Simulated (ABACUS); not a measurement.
# MnSe (Fm-3m) in ABACUS: convergence with smearing sigma

Aim: find how far smearing sigma must go before the results for MnSe settle, at PBEsol. This setting moves, with any that are tied to it; all else stays.

Everything below comes from runs of ABACUS 3.10.1. Logs are shortened: lines on timing, memory, paths and dates and some standing lists are left out, and cuts for length are marked.

**1. The crystal as given**

The structure is cubic, space group Fm-3m (No. 225). Conventional cell: a = 5.469 Å, b = 5.469 Å, c = 5.469 Å, α = 90.00°, β = 90.00°, γ = 90.00°. Around Se (site symmetry m-3m) lie 6 Mn at 2.73 Å. Mn (site symmetry m-3m) is surrounded by 6 Se at 2.73 Å.

The cell is a database's computed one.

**2. With smearing sigma 0.02 Ry**

Contents of INPUT:

```
INPUT_PARAMETERS
suffix              MnSe
calculation         scf
basis_type          lcao
pseudo_dir          ./
orbital_dir         ./
symmetry            1
dft_functional      pbesol
ecutwfc             100
pseudo_rcut         10
nspin               2
nbands              22
ks_solver           scalapack_gvx
smearing_method     gauss
smearing_sigma      0.02
scf_thr             1e-07
scf_nmax            100
mixing_type         broyden
mixing_beta         0.4
cal_force           1
cal_stress          1
out_mul             1
```

Contents of STRU:

```
ATOMIC_SPECIES
Se 78.9710 Se.upf
Mn 54.9380 Mn.upf

NUMERICAL_ORBITAL
Se_confined-atom_7au_3s3p3d1f.orb
Mn_confined-atom_7au_4s3p3d1f.orb

LATTICE_CONSTANT
1.8897261246

LATTICE_VECTORS
0.0000000000 2.7342916492 2.7342916492
2.7342916492 0.0000000000 2.7342916492
2.7342916492 2.7342916492 0.0000000000

ATOMIC_POSITIONS
Direct

Se
0.0
1
0.5000000000 0.5000000000 0.5000000000 1 1 1 mag 0

Mn
0.0
1
0.0000000000 0.0000000000 0.0000000000 1 1 1 mag 4
```

Contents of KPT:

```
K_POINTS
0
Gamma
7 7 7 0 0 0
```

Potentials or basis: PseudoDojo NC SR 0.4.1 PBEsol standard, TZDP LCAO (the cutoffs set its grid).

Launch:

```
OMP_NUM_THREADS=1 mpirun -np 4 abacus > log
```

running log:

```text
ABACUS v3.10.1

               Atomic-orbital Based Ab-initio Computation at UStc

 ------------------------------------------------------------------------------------

 READING GENERAL INFORMATION
                           global_out_dir = OUT.MnSe/
                           global_in_card = INPUT
                               pseudo_dir = ./
                              orbital_dir = ./
                                    DSIZE = 4
                                    GSIZE = 1

 READING UNITCELL INFORMATION
                                    ntype = 2
                  lattice constant (Bohr) = 1.88973
              lattice constant (Angstrom) = 1

 READING ATOM TYPE 1
                               atom label = Se
                      L=0, number of zeta = 3
                      L=1, number of zeta = 3
                      L=2, number of zeta = 3
                      L=3, number of zeta = 1
             number of atom for this type = 1
               magnetization of element 1 = 0

 READING ATOM TYPE 2
                               atom label = Mn
                      L=0, number of zeta = 4
                      L=1, number of zeta = 3
                      L=2, number of zeta = 3
                      L=3, number of zeta = 1
             number of atom for this type = 1
               magnetization of element 2 = 4

                        TOTAL ATOM NUMBER = 2
DIRECT COORDINATES
    atom                   x                   y                   z     mag                  vx                  vy                  vz
taud_Se1            0.5000000000        0.5000000000        0.5000000000  0.0000        0.0000000000        0.0000000000        0.0000000000
taud_Mn1            0.0000000000        0.0000000000        0.0000000000  4.0000        0.0000000000        0.0000000000        0.0000000000

                          Volume (Bohr^3) = 275.906
                             Volume (A^3) = 40.885

 Lattice vectors: (Cartesian coordinate: in unit of a_0)
                   +0            +2.73429            +2.73429
             +2.73429                  +0            +2.73429
             +2.73429            +2.73429                  +0
 Reciprocal vectors: (Cartesian coordinate: in unit of 2 pi/a_0)
            -0.182863           +0.182863           +0.182863
            +0.182863           -0.182863           +0.182863
            +0.182863           +0.182863           -0.182863
 The esolver type has been set to : ksdft_lcao

                PAO radial cut off (Bohr) = 10

 Read in pseudopotential file is Se.upf
                     pseudopotential type = NC
          exchange-correlation functional = PBESOL
                 nonlocal core correction = 1
                        valence electrons = 16
                                     lmax = 2
                           number of zeta = 3
                     number of projectors = 6
                           L of projector = 0
[... 5 lines left out ...]
                PAO radial cut off (Bohr) = 10

 Read in pseudopotential file is Mn.upf
                     pseudopotential type = NC
          exchange-correlation functional = PBESOL
                 nonlocal core correction = 1
                        valence electrons = 15
                                     lmax = 2
                           number of zeta = 4
[... 5 lines left out ...]
                           L of projector = 2
                           L of projector = 2
     initial pseudo atomic orbital number = 19
 The readin total magnetization is 4

 SETUP THE ELECTRONS NUMBER
            electron number of element Se = 16
      total electron number of element Se = 16
            electron number of element Mn = 15
      total electron number of element Mn = 15
[... 99 lines left out ...]
       5  0.14285714  0.14285714  0.00000000  0.0175       8
       6  0.28571429  0.14285714  0.28571429  0.0700       9
[... 12 lines left out ...]
      19 -0.42857143  0.42857143  0.14285714  0.0700      74
      20 -0.28571429  0.42857143  0.28571429  0.0700      75

                               nkstot now = 20
[... K-POINTS DIRECT COORDINATES: 20 rows ...]

           k-point number in this process = 20
       minimum distributed K point number = 20
[... stars of the k points ...]
                             nks(nspin=2) = 40
                          nkstot(nspin=2) = 40

[... K-POINTS CARTESIAN COORDINATES: 40 rows ...]

[... K-POINTS DIRECT COORDINATES: 40 rows ...]

 SETUP PLANE WAVES FOR WAVE FUNCTIONS
     energy cutoff for wavefunc (unit:Ry) = 100
              fft grid for wave functions = [ 48, 48, 48 ]
                    number of plane waves = 5961
                         number of sticks = 433

 PARALLEL PW FOR WAVE FUNCTIONS
     PROC   COLUMNS(POT)             PW
        1            109           1492
        2            108           1489
        3            108           1489
        4            108           1491
 --------------- sum -------------------
        4            433           5961

 SET NONLOCAL PSEUDOPOTENTIAL PROJECTORS
 SET NONLOCAL PSEUDOPOTENTIAL PROJECTORS
 max number of nonlocal projetors among all species is 6

 -------------------------------------------
 SELF-CONSISTENT
 -------------------------------------------

 SETUP SEARCHING RADIUS FOR PROGRAM TO SEARCH ADJACENT ATOMS
                  longest orb rcut (Bohr) = 7
   longest nonlocal projector rcut (Bohr) = 1.94
                     search radius (Bohr) = 17.9
              searching radius is (Bohr)) = 17.9
         searching radius unit is (Bohr)) = 1.89
                         PeriodicBoundary = 1
                        Radius(unit:lat0) = 9.46
                                   glayer = [ 4, 4, 4 ]
                             glayer_minus = [ 3, 3, 3 ]

Find the coordinate range of the input atom(unit:lat0).
                                  min_tau = [ -16.4, -16.4, -16.4 ]
                                  max_tau = [ 19.1, 19.1, 19.1 ]
                                BoxNumber = [ 7, 7, 7 ]

 SETUP EXTENDED REAL SPACE GRID FOR GRID INTEGRATION
                          real space grid = [ 48, 48, 48 ]
                 big cell numbers in grid = [ 12, 12, 12 ]
             meshcell numbers in big cell = [ 4, 4, 4 ]
                        extended fft grid = [ 15, 15, 15 ]
                dimension of extened grid = [ 43, 43, 43 ]
                            UnitCellTotal = 125
              Atom number in sub-FFT-grid = 2
    Local orbitals number in sub-FFT-grid = 69
                                ParaV.nnr = 56971
                                 init_chg = atomic

 LCAO ALGORITHM --------------- ION=   1  ELEC=   1--------------------------------
          total magnetism (Bohr mag/cell) = 4.43323
       absolute magnetism (Bohr mag/cell) = 4.43323
                        nelec for spin up = 17.7166
                      nelec for spin down = 13.2834
[... 211 lines left out ...]
 Density error is 7.92795047612e-08
----------------------------------------------------------
     Energy           Rydberg                 eV
----------------------------------------------------------
 E_KohnSham     -459.8217359089      -6256.1956726121
 E_KS(sigma->0) -459.8206802861      -6256.1813101273
 E_Harris       -459.8217341269      -6256.1956483670
 E_band         -47.5714340057       -647.2425645090
 E_one_elec     -241.5342165688      -3286.2416073023
 E_Hartree      130.0950960020       1770.0345874840
 E_xc           -84.3629394389       -1147.8166763984
 E_Ewald        -264.0175646575      -3592.1432514258
 E_entropy(-TS) -0.0021112456        -0.0287249695
 E_descf        0.0000000000         0.0000000000
 E_exx          0.0000000000         0.0000000000
 E_Fermi        0.8202727281         11.1603830156
----------------------------------------------------------

 charge density convergence is achieved
 final etot is -6256.1956726 eV
 EFERMI = 11.160383016 eV

 STATE ENERGY(eV) AND OCCUPATIONS    NSPIN == 2
SPIN UP :
 1/20 kpoint (Cartesian) = 0.0000 0.0000 0.0000 (1158 pws)
       1       -70.4064     0.00291545
       2       -39.4323     0.00291545
       3       -39.4323     0.00291545
       4       -39.4323     0.00291545
       5       -36.8171     0.00291545
       6       -36.8171     0.00291545
[... 134 lines left out ...]
      21        17.5892        0.00000
      22        18.7384        0.00000

[... levels at 34 further k points ...]

-------------------------------------------------
 Total Magnetism (uB)
-------------------------------------------------
                        Se1         0.0867521891
                        Mn1         4.6289100854
-------------------------------------------------

 correction force for each atom along direction 1 is -4.19483e-15
 correction force for each atom along direction 2 is 3.29859e-14
 correction force for each atom along direction 3 is 1.85519e-14
------------------------------------------------------------------------------------------
 TOTAL-FORCE (eV/Angstrom)
------------------------------------------------------------------------------------------
                       Se1         0.0000000000         0.0000000000         0.0000000000
                       Mn1         0.0000000000         0.0000000000         0.0000000000
------------------------------------------------------------------------------------------

----------------------------------------------------------------
 TOTAL-STRESS (KBAR)
----------------------------------------------------------------
       -56.9516281214         0.0000000000         0.0000000000
        -0.0000000000       -56.9516281214        -0.0000000000
        -0.0000000000         0.0000000000       -56.9516281214
----------------------------------------------------------------
 TOTAL-PRESSURE: -56.951628 KBAR

 --------------------------------------------
 !FINAL_ETOT_IS -6256.1956726121179599 eV
 --------------------------------------------
```

Run time: 63 s. Hardware: 4 MPI ranks of Intel Xeon Platinum 8175M at 2.50GHz (Skylake/Cascade Lake), shared host; peak memory 0.56 GiB.

What came out:

| Quantity | Value |
| --- | --- |
| Free energy | -6256.1957 eV |
| Pressure | -5.7 GPa |
| Band gap on the k mesh | none (metal or under the smearing width) |
| Net moment | 4.72 μB per cell |
| Absolute moment | 4.72 μB per cell |
| Site moments | Se +0.09; Mn +4.63 μB |
| Mulliken charges | Se -0.45; Mn +0.45 e |

**3. With smearing sigma 0.015 Ry**

Changes to INPUT since step 2:

```diff
@@ -14,3 +14,3 @@
 smearing_method     gauss
-smearing_sigma      0.02
+smearing_sigma      0.015
 scf_thr             1e-07
```

STRU is that of step 2.

KPT is that of step 2.

Potentials or basis: PseudoDojo NC SR 0.4.1 PBEsol standard, TZDP LCAO (the cutoffs set its grid).

Launch:

```
OMP_NUM_THREADS=1 mpirun -np 4 abacus > log
```

Run time: 60 s. Hardware: 4 MPI ranks of Intel Xeon Platinum 8175M at 2.50GHz (Skylake/Cascade Lake), shared host; peak memory 0.56 GiB.

What came out:

* Free energy: -6256.1896 eV
* Pressure: -5.7 GPa
* Band gap on the k mesh: none (metal or under the smearing width)
* Net moment: 4.72 μB per cell
* Absolute moment: 4.72 μB per cell
* Site moments: Se +0.09; Mn +4.63 μB
* Mulliken charges: Se -0.45; Mn +0.45 e

**4. With smearing sigma 0.01 Ry**

Changes to INPUT since step 3:

```diff
@@ -14,3 +14,3 @@
 smearing_method     gauss
-smearing_sigma      0.015
+smearing_sigma      0.01
 scf_thr             1e-07
```

STRU is that of step 3.

KPT is that of step 3.

Launch:

```
OMP_NUM_THREADS=1 mpirun -np 4 abacus > log
```

It took 54 s on 4 MPI ranks of Intel Xeon Platinum 8175M at 2.50GHz (Skylake/Cascade Lake), shared host; peak memory 0.56 GiB.

Results:

| Item | Value |
| --- | --- |
| Free energy | -6256.1859 eV |
| Pressure | -5.6 GPa |
| Band gap on the k mesh | none (metal or under the smearing width) |
| Net moment | 4.73 μB per cell |
| Absolute moment | 4.73 μB per cell |
| Site moments | Se +0.09; Mn +4.64 μB |
| Mulliken charges | Se -0.45; Mn +0.45 e |

**5. With smearing sigma 0.007 Ry**

Changes to INPUT since step 4:

```diff
@@ -14,3 +14,3 @@
 smearing_method     gauss
-smearing_sigma      0.01
+smearing_sigma      0.007
 scf_thr             1e-07
```

STRU is that of step 4.

KPT is that of step 4.

Launch:

```
OMP_NUM_THREADS=1 mpirun -np 4 abacus > log
```

It took 55 s on 4 MPI ranks of Intel Xeon Platinum 8175M at 2.50GHz (Skylake/Cascade Lake), shared host; peak memory 0.6 GiB.

What came out:

- Free energy: -6256.1847 eV
- Pressure: -5.6 GPa
- Band gap on the k mesh: none (metal or under the smearing width)
- Net moment: 4.73 μB per cell
- Absolute moment: 4.73 μB per cell
- Site moments: Se +0.09; Mn +4.64 μB
- Mulliken charges: Se -0.45; Mn +0.45 e

**6. With smearing sigma 0.005 Ry**

Changes to INPUT since step 5:

```diff
@@ -14,3 +14,3 @@
 smearing_method     gauss
-smearing_sigma      0.007
+smearing_sigma      0.005
 scf_thr             1e-07
```

STRU is that of step 5.

KPT is that of step 5.

Potentials or basis: PseudoDojo NC SR 0.4.1 PBEsol standard, TZDP LCAO (the cutoffs set its grid).

Launch:

```
OMP_NUM_THREADS=1 mpirun -np 4 abacus > log
```

Wall time 56 s (4 MPI ranks of Intel Xeon Platinum 8175M at 2.50GHz (Skylake/Cascade Lake), shared host); peak memory 0.56 GiB.

The run converged. Its results:

| Property | Result |
| --- | --- |
| Free energy | -6256.1840 eV |
| Pressure | -5.7 GPa |
| Band gap on the k mesh | none (metal or under the smearing width) |
| Net moment | 4.73 μB per cell |
| Absolute moment | 4.73 μB per cell |
| Site moments | Se +0.09; Mn +4.64 μB |
| Mulliken charges | Se -0.45; Mn +0.45 e |

**7. With smearing sigma 0.003 Ry**

Changes to INPUT since step 6:

```diff
@@ -14,3 +14,3 @@
 smearing_method     gauss
-smearing_sigma      0.005
+smearing_sigma      0.003
 scf_thr             1e-07
```

STRU is that of step 6.

KPT is that of step 6.

Launch:

```
OMP_NUM_THREADS=1 mpirun -np 4 abacus > log
```

Wall time 54 s (4 MPI ranks of Intel Xeon Platinum 8175M at 2.50GHz (Skylake/Cascade Lake), shared host); peak memory 0.6 GiB.

Results (log left out):

```
Free energy            : -6256.1834 eV
Pressure               : -5.7 GPa
Band gap on the k mesh : none (metal or under the smearing width)
Net moment             : 4.72 μB per cell
Absolute moment        : 4.72 μB per cell
Site moments           : Se +0.09; Mn +4.63 μB
Mulliken charges       : Se -0.45; Mn +0.45 e
```

**8. With smearing sigma 0.002 Ry**

Changes to INPUT since step 7:

```diff
@@ -14,3 +14,3 @@
 smearing_method     gauss
-smearing_sigma      0.003
+smearing_sigma      0.002
 scf_thr             1e-07
```

STRU is that of step 7.

KPT is that of step 7.

Launch:

```
OMP_NUM_THREADS=1 mpirun -np 4 abacus > log
```

It took 54 s on 4 MPI ranks of Intel Xeon Platinum 8175M at 2.50GHz (Skylake/Cascade Lake), shared host; peak memory 0.56 GiB.

It converged, with:

```
Free energy            : -6256.1831 eV
Pressure               : -5.8 GPa
Band gap on the k mesh : none (metal or under the smearing width)
Net moment             : 4.72 μB per cell
Absolute moment        : 4.72 μB per cell
Site moments           : Se +0.09; Mn +4.63 μB
Mulliken charges       : Se -0.45; Mn +0.45 e
```

**9. With smearing sigma 0.001 Ry**

Changes to INPUT since step 8:

```diff
@@ -14,3 +14,3 @@
 smearing_method     gauss
-smearing_sigma      0.002
+smearing_sigma      0.001
 scf_thr             1e-07
```

STRU is that of step 8.

KPT is that of step 8.

Potentials or basis: PseudoDojo NC SR 0.4.1 PBEsol standard, TZDP LCAO (the cutoffs set its grid).

Launch:

```
OMP_NUM_THREADS=1 mpirun -np 4 abacus > log
```

Wall time 55 s (4 MPI ranks of Intel Xeon Platinum 8175M at 2.50GHz (Skylake/Cascade Lake), shared host); peak memory 0.6 GiB.

The run converged. Its results:

```
Free energy            : -6256.1829 eV
Pressure               : -5.8 GPa
Band gap on the k mesh : none (metal or under the smearing width)
Net moment             : 4.72 μB per cell
Absolute moment        : 4.72 μB per cell
Site moments           : Se +0.09; Mn +4.63 μB
Mulliken charges       : Se -0.45; Mn +0.45 e
```

**10. Result**

```csv
smearing sigma,"energy less the tightest run, at zero smearing (meV/atom)",pressure (GPa),absolute moment (μB),SCF cycles,CPU time (s)
0.02 Ry,0.73,-5.70,4.72,15,250
0.015 Ry,0.25,-5.67,4.72,15,240
0.01 Ry,-0.29,-5.65,4.73,15,220
0.007 Ry,-0.33,-5.64,4.73,15,220
0.005 Ry,-0.22,-5.67,4.73,15,220
0.003 Ry,-0.11,-5.72,4.72,15,210
0.002 Ry,-0.06,-5.75,4.72,15,210
0.001 Ry,0.00,-5.76,4.72,16,220
```

Against the tightest run, the energy stays within 1 meV/atom from 0.02 Ry on; the pressure stays within 0.1 GPa from 0.005 Ry on; the absolute moment stays within 0.02 μB from 0.02 Ry on. Narrower smearing needs a denser k mesh, so at a fixed mesh the narrowest width isn't the most accurate. The tightest run that finished is the yardstick and may itself not be fully converged.

Caveats: the atomic orbitals were generated for these runs and aren't a published set; the basis of atomic orbitals isn't converged, which shifts pressures, moduli and gaps; a cell with one magnetic atom can't hold antiferromagnetic order, which such compounds often take; semilocal functionals often make such compounds metallic where correlation or magnetic order opens a gap, which also shifts bond lengths.
